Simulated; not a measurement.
## TaSeS under changes of volume

One of the cells (21.778 Å³/atom); the others are scaled copies at fixed shape and fractional positions:

```xyz
3
Lattice="3.4333 0.0000 0.0000 -1.7167 2.9733 0.0000 0.0000 0.0000 6.3999" Properties=species:S:1:pos:R:3 pbc="T T T"
Ta    0.0000    0.0000    0.0678
Se    1.7167    0.9911    4.7610
S     0.0000    1.9822    1.5712
```

The cell comes from a database or a generator and needn't be the stable form of this composition.

| Item | Value |
| --- | --- |
| Program | unnamed code |
| Functional | PBEsol |
| Potentials or basis | built-in PAW |
| Cutoff | 420 eV (not typed: the program's choice for these potentials) |
| k mesh | 9 × 9 × 4 |
| Occupations | fermi-dirac, width 0.05 eV |
| Spin | no spin polarisation |

```csv
volume (Å³/atom),energy over the lowest point (meV/atom),pressure (GPa),largest force (eV/Å)
20.471,4.10,2.9,0.536
20.907,0.00,0.2,0.197
21.342,2.82,-2.2,0.136
21.778,?,?,?
22.213,26.46,-6.3,0.693
22.649,46.08,-8.1,0.942
23.085,70.19,-9.6,1.172
```

**Question.** What does the run at 21.778 Å³/atom give?

**Answer.** Energy over the lowest point 11.85 meV/atom; pressure -4.4 GPa; largest force 0.425 eV/Å.

Worked out: A Birch-Murnaghan fit of order 3 (a polynomial in V^(-2/3)) to the other rows has its minimum at 20.94 Å³/atom with B0 = V·E''(V) = 121 GPa and B' = 4.3 at fixed shape and positions, which overstates the stiffness. It gives 11.87 meV/atom at 21.778 Å³/atom, against the run's 11.85, and -dE/dV = -4.4 GPa, against -4.4.

Energies are extrapolated to zero smearing.

Caveats: this functional lacks dispersion, which binds the layers, so the pressure and a relaxed spacing across them are unreliable; the PAW data sets come from PBE, with cores solved anew for the run's functional, which leaves a small shift of forces and pressure; forces of over 1 eV/Å show positions far from the minimum, so gaps and moduli don't describe the material at rest (some runs).

Run times: 7 timed runs behind this (PBEsol single point; inputs of 3 atoms) took 3.7 to 5.4 s of wall time each (median 4.2 s), on one thread of Intel Xeon at 2.3 GHz. Launch command: `dft run input.yaml --threads 1 --pin off --max-ram 3584MiB --backend cpu --events-out ev --progress --plain --runs-dir out`. The hosts were shared with other jobs. The program was a development build.
